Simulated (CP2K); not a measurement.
Runs of CP2K 2026.2 on ThTe. Symmetry: Pm-3m, No. 221, cubic system. The conventional cell has a = 3.838 Å, b = 3.838 Å, c = 3.838 Å, α = 90.00°, β = 90.00°, γ = 90.00°. Th (site symmetry m-3m) is surrounded by 8 Te at 3.32 Å. Te (site symmetry m-3m) has 8 Th at 3.32 Å as nearest neighbours. 

```csv
level,cutoff of the non-local correlation (Ry),gap on the mesh (eV),pressure (GPa)
PBEsol,-,none,(b)
WC,-,none,(a)
optB88-vdW,300,none,3.4
RPBE,-,none,2.7
TPSS,-,none,2.4
LDA,-,none,-1.5
```

Alike in all rows: task single point; potentials or basis GTH_POTENTIALS Th GTH-PBE-q12; POTENTIAL_UZH Te GTH-PBE-q6; DZVP-MOLOPT-SR-GTH, DZVP-MOLOPT-PBE-GTH basis; no spin polarisation; cell as given; k mesh 7 × 7 × 7; smearing fermi-dirac 0.05 eV.

Question: Estimate the missing entries.

Answer: (a) -0.5; (b) -1.0.

Caveats: the potentials were made for another functional, which shifts forces and pressure; spin-orbit coupling is left out, which moves the levels of the heavy elements; the basis of atomic orbitals isn't converged, which shifts pressures, moduli and gaps.

A k mesh can miss the band edges, and the runs leave out spin-orbit coupling on Te, Th.

A gap of «none» marks a metal or a gap under the smearing width.

Runs at the PBE level aren't shown here.

Wall time of the runs with 2 atoms in the input: LDA single point, 74 s; WC single point, 76 s; RPBE single point, 76 s; PBEsol single point, 76 s; optB88-vdW single point, 77 s; TPSS single point, 2.5 min. They ran on 4 threads of Arm Neoverse N1. The times give a sense of scale, and aren't a controlled comparison. The hosts were shared with other jobs.
